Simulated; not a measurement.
Runs of the program on HfC. It takes space group Fm-3m (No. 225, cubic). The conventional cell has a = 4.650 Å, b = 4.650 Å, c = 4.650 Å, α = 90.00°, β = 90.00°, γ = 90.00°. Hf (site symmetry m-3m) has 6 C at 2.33 Å as nearest neighbours. C (site symmetry m-3m) is surrounded by 6 Hf at 2.33 Å.

```tsv
task	level	cutoff (eV)	pressure (GPa)	V0 of scaled cells (Å³/atom)	B0 (GPa)
equation of state	r2SCAN	-	-	12.50	(b)
equation of state	LDA	-	-	11.96	261
band structure	r2SCAN	303	-1.4	-	-
band structure	LDA	303	-11.8	-	-
band structure	PBEsol	302	-6.5	-	-
band structure	PBE	303	(a)	-	-
```

Alike in all rows: potentials or basis all-electron LAPW, scalar-relativistic; no spin polarisation; cell as given; k mesh 10 × 10 × 10; smearing fermi-dirac 0.05 eV; basis error allowed 0.001 eV/atom.

Problem. Estimate the missing entries.

Solution. (a) 0.3; (b) 245.

Time and hardware: 6 timed runs behind this (inputs of 2 atoms) took 15 s to 2.9 min of wall time each (median 21 s), on one thread of various AMD EPYC and Arm Neoverse processors. The hosts were shared with other jobs. The program was a development build.
